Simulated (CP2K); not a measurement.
Set up this calculation in CP2K 2026.2, as the native input.

- Task: relaxation of cell and atoms
- Functional: PBEsol
- Potentials or basis: POTENTIAL_UZH W GTH-PBE-q14, Ta GTH-PBE-q13; TZVP-MOLOPT-PBE-GTH basis
- Density cutoff: 6123 eV
- k mesh: 8 × 8 × 5
- Occupations: fermi-dirac, width 0.1 eV
- Spin: no spin polarisation
- SCF solver: diagonalisation with k points
- Quickstep method: GPW
- EPS_DEFAULT: 1.0E-9
- EPS_SCF: 1.0E-6
- MAX_SCF: 100
- SCF_GUESS: ATOMIC
- Mesh centred on Gamma: yes
- CHOLESKY: OFF
- EPS_EIGVAL: 1.0E-7
- MIXING METHOD: BROYDEN_MIXING
- MIXING ALPHA: 0.4
- NBUFFER: 8
- NGRIDS: 4
- EXTRAPOLATION: USE_PREV_P
- Basis sets: W TZVP-MOLOPT-PBE-GTH-q14, Ta TZVP-MOLOPT-PBE-GTH-q13
- Potentials: W GTH-PBE-q14 of POTENTIAL_UZH, Ta GTH-PBE-q13 of POTENTIAL_UZH
- ADDED_MOS: [16]
- Optimiser: BFGS
- Most steps: 40
- KEEP_SPACE_GROUP: yes
- Force threshold (eV/A): 0.03 eV/Å
- PRESSURE_TOLERANCE (bar): 300 bar
- Target pressure (GPa): 0 GPa
- REL_CUTOFF (Ry): 60 Ry
- MIXING BETA (1/bohr): 1.5 1/bohr
- CUTOFF of the grids: 450 Ry

TaW:

```
CELL_PARAMETERS angstrom
2.81563 0.00000 0.00000
-0.96495 2.64512 0.00000
0.00000 0.00000 4.52140
ATOMIC_POSITIONS crystal
W 0.50000 0.50000 0.50000
Ta 0.00000 0.00000 0.00000
```

The cell comes from a database or a generator and needn't be the stable form of this composition.

These files were run (other wordings do the same):

taw_vcrelax.inp

```
&GLOBAL
  PROJECT taw_vcrelax
  RUN_TYPE CELL_OPT
  PRINT_LEVEL LOW
&END GLOBAL
&FORCE_EVAL
  METHOD QS
  STRESS_TENSOR ANALYTICAL
  &DFT
    BASIS_SET_FILE_NAME BASIS_MOLOPT_UZH
    POTENTIAL_FILE_NAME POTENTIAL_UZH
    &MGRID
      CUTOFF 450
      REL_CUTOFF 60
      NGRIDS 4
    &END MGRID
    &QS
      METHOD GPW
      EPS_DEFAULT 1.0E-9
      EXTRAPOLATION USE_PREV_P
    &END QS
    &KPOINTS
      SCHEME MONKHORST-PACK 8 8 5
      GAMMA_CENTERED T
    &END KPOINTS
    &SCF
      SCF_GUESS ATOMIC
      EPS_SCF 1.0E-6
      MAX_SCF 100
      ADDED_MOS 16
      CHOLESKY OFF
      EPS_EIGVAL 1.0E-7
      &DIAGONALIZATION ON
        ALGORITHM STANDARD
      &END DIAGONALIZATION
      &MIXING ON
        METHOD BROYDEN_MIXING
        ALPHA 0.4
        BETA 1.5
        NBUFFER 8
      &END MIXING
      &SMEAR ON
        METHOD FERMI_DIRAC
        ELECTRONIC_TEMPERATURE [K] 1160.452
      &END SMEAR
    &END SCF
    &XC
      &XC_FUNCTIONAL
        &GGA_X_PBE_SOL
        &END GGA_X_PBE_SOL
        &GGA_C_PBE_SOL
        &END GGA_C_PBE_SOL
      &END XC_FUNCTIONAL
    &END XC
    &PRINT
      &KPOINTS ON
      &END KPOINTS
      &MULLIKEN ON
        &EACH
          CELL_OPT 0
        &END EACH
        ADD_LAST NUMERIC
      &END MULLIKEN
      &MO ON
        ENERGIES T
        OCCUPATION_NUMBERS T
        &EACH
          QS_SCF 0
          CELL_OPT 0
        &END EACH
        ADD_LAST NUMERIC
      &END MO
      &LOWDIN ON
        &EACH
          CELL_OPT 0
        &END EACH
        ADD_LAST NUMERIC
      &END LOWDIN
      &HIRSHFELD ON
        SHAPE_FUNCTION DENSITY
        &EACH
          CELL_OPT 0
        &END EACH
        ADD_LAST NUMERIC
      &END HIRSHFELD
    &END PRINT
  &END DFT
  &SUBSYS
    &CELL
      A 2.8156310853 0.0000000000 0.0000000000
      B -0.9649541523 2.6451166123 0.0000000000
      C 0.0000000000 0.0000000000 4.5213984100
      PERIODIC XYZ
    &END CELL
    &COORD
      W   0.9253384665 1.3225583061 2.2606992050
      Ta  0.0000000000 0.0000000000 0.0000000000
    &END COORD
    &KIND W
      BASIS_SET TZVP-MOLOPT-PBE-GTH-q14
      POTENTIAL GTH-PBE-q14
    &END KIND
    &KIND Ta
      BASIS_SET TZVP-MOLOPT-PBE-GTH-q13
      POTENTIAL GTH-PBE-q13
    &END KIND
    &PRINT
      &ATOMIC_COORDINATES ON
      &END ATOMIC_COORDINATES
      &CELL ON
      &END CELL
    &END PRINT
  &END SUBSYS
  &PRINT
    &FORCES ON
    &END FORCES
    &STRESS_TENSOR ON
    &END STRESS_TENSOR
  &END PRINT
&END FORCE_EVAL
&MOTION
  &CELL_OPT
    OPTIMIZER BFGS
    MAX_ITER 40
    MAX_FORCE [eV*angstrom^-1] 0.03
    RMS_FORCE [eV*angstrom^-1] 0.03
    MAX_DR 1.0E-2
    RMS_DR 1.0E-2
    EXTERNAL_PRESSURE [bar] 0.0
    PRESSURE_TOLERANCE [bar] 300
    KEEP_SPACE_GROUP T
  &END CELL_OPT
  &PRINT
    &TRAJECTORY ON
    &END TRAJECTORY
    &CELL ON
    &END CELL
    &FORCES ON
    &END FORCES
    &STRESS ON
    &END STRESS
    &RESTART OFF
    &END RESTART
    &RESTART_HISTORY OFF
    &END RESTART_HISTORY
  &END PRINT
&END MOTION
```

Potentials or basis: POTENTIAL_UZH W GTH-PBE-q14, Ta GTH-PBE-q13; TZVP-MOLOPT-PBE-GTH basis.

The run is started by

```sh
$ OMP_NUM_THREADS=1 cp2k.psmp -i taw_vcrelax.inp -o taw_vcrelax.out
```

It gave:

```yaml
Relaxed_volume: 16.52 Å³/atom
Relaxed_cell: a = 2.785 Å, b = 2.785 Å, c = 4.520 Å, α = 90.00°, β = 90.00°, γ = 109.58°
Space_group_after_relaxing_to_0.05_Å: Cmmm (No. 65)
Energy_gained_by_relaxing: 5.5 meV/atom
Ionic_steps: 10
Pressure_after_relaxing: 0.0 GPa
Band_gap_on_the_k_mesh: none (metal or under the smearing width)
Mulliken_charges: W +0.57; Ta -0.57 e
```

Caveat: Mulliken charges move with the basis; the potentials were made for another functional, which shifts forces and pressure; the basis of atomic orbitals isn't converged, which shifts pressures, moduli and gaps.

Run time: 8 min on 1 thread of AMD EPYC 9R45 96-Core Processor (Zen 5) (shared host), peak memory 0.49 GiB.
